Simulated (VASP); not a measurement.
**Cr: relaxation of the atoms with PBE**

Slab: Cr, a slab with vacuum.

```
Cr
1.0
     2.46487    0.00000    0.00000
    -0.82162    2.32390    0.00000
     0.00000    0.00000   27.07534
Cr
7
Direct
  0.50000 0.50000 0.27700
  0.00000 0.00000 0.35134
  0.50000 0.50000 0.42567
  0.00000 0.00000 0.50000
  0.50000 0.50000 0.57433
  0.00000 0.00000 0.64866
  0.50000 0.50000 0.72300
```

The slab is cut from a database's or a generator's crystal, which needn't be the stable form of the element.

* Program: VASP 6.6.1
* Task: relaxation of the atoms
* Functional: PBE
* Potentials or basis: VASP PAW PBE potentials, release 64 (Cr_pv)
* Cutoff: 520 eV
* k mesh: 16 × 16 × 1
* Occupations: methfessel-paxton, width 0.1 eV
* Spin: no spin polarisation
* Dipole correction: yes
* Further INCAR settings: ALGO = Normal; EDIFF = 1e-06; IBRION = 2; EDIFFG = -0.02; NSW = 80

* Energy gained by relaxing: 5.6 meV/atom
* Ionic steps: 11
* Largest force after relaxing: 0.006 eV/Å
* Band gap on the k mesh: none (metal or under the smearing width)

Forces on the atoms (eV/Å):
```
Cr   0.000  0.000  0.002
Cr   0.000  0.000  0.000
Cr   0.000  0.000 -0.006
Cr   0.000  0.000  0.000
Cr   0.000  0.000  0.006
Cr   0.000  0.000  0.000
Cr   0.000  0.000 -0.002
```

The path:
| step | energy change (eV) | largest force (eV/Å) | pressure (GPa) |
| --- | --- | --- | --- |
| 1 | 0.0000 | 0.4597 | -2.87 |
| 2 | -0.0286 | 0.2382 | -2.42 |
| 3 | -0.0344 | 0.1519 | -2.07 |
| 4 | -0.0371 | 0.0483 | -1.96 |
| 5 | -0.0376 | 0.0332 | -1.89 |
| 6 | -0.0376 | 0.0322 | -1.88 |
| 7 | -0.0379 | 0.0288 | -1.84 |
| 8 | -0.0386 | 0.0224 | -1.70 |
| 9 | -0.0392 | 0.0235 | -1.47 |
| 10 | -0.0391 | 0.0364 | -1.37 |
| 11 | -0.0393 | 0.0058 | -1.44 |

Final structure:
```
Cr
1.0
     2.46487    0.00000    0.00000
    -0.82162    2.32390    0.00000
     0.00000    0.00000   27.07534
Cr
7
Direct
  0.50000 0.50000 0.27961
  0.00000 0.00000 0.35085
  0.50000 0.50000 0.42564
  0.00000 0.00000 0.50000
  0.50000 0.50000 0.57435
  0.00000 0.00000 0.64915
  0.50000 0.50000 0.72039
```

Levels at points of the mesh, in eV from the Fermi level:
| k point | band 39 | band 40 | band 41 | band 42 | band 43 | band 44 | band 45 | band 46 |
| --- | --- | --- | --- | --- | --- | --- | --- | --- |
| (0.00, 0.00, 0.00) | -0.89 | -0.89 | -0.82 | -0.53 | -0.38 | 0.04 | 0.49 | 0.83 |
| (0.50, 0.00, 0.00) | -0.30 | 0.11 | 0.71 | 0.96 | 0.98 | 1.06 | 1.08 | 1.10 |
| (0.50, 0.50, 0.00) | 0.46 | 0.49 | 0.73 | 0.77 | 0.88 | 0.98 | 1.14 | 1.66 |

It took 13 min on 4 MPI ranks on Intel(R) Xeon(R) 6975P-C (Granite Rapids), with other jobs on the host, peak memory 0.51 GiB a rank.

Caveat: the run has no spin polarisation. Spin polarisation is off, so any magnetic state and its effect on volume and gap are missing.
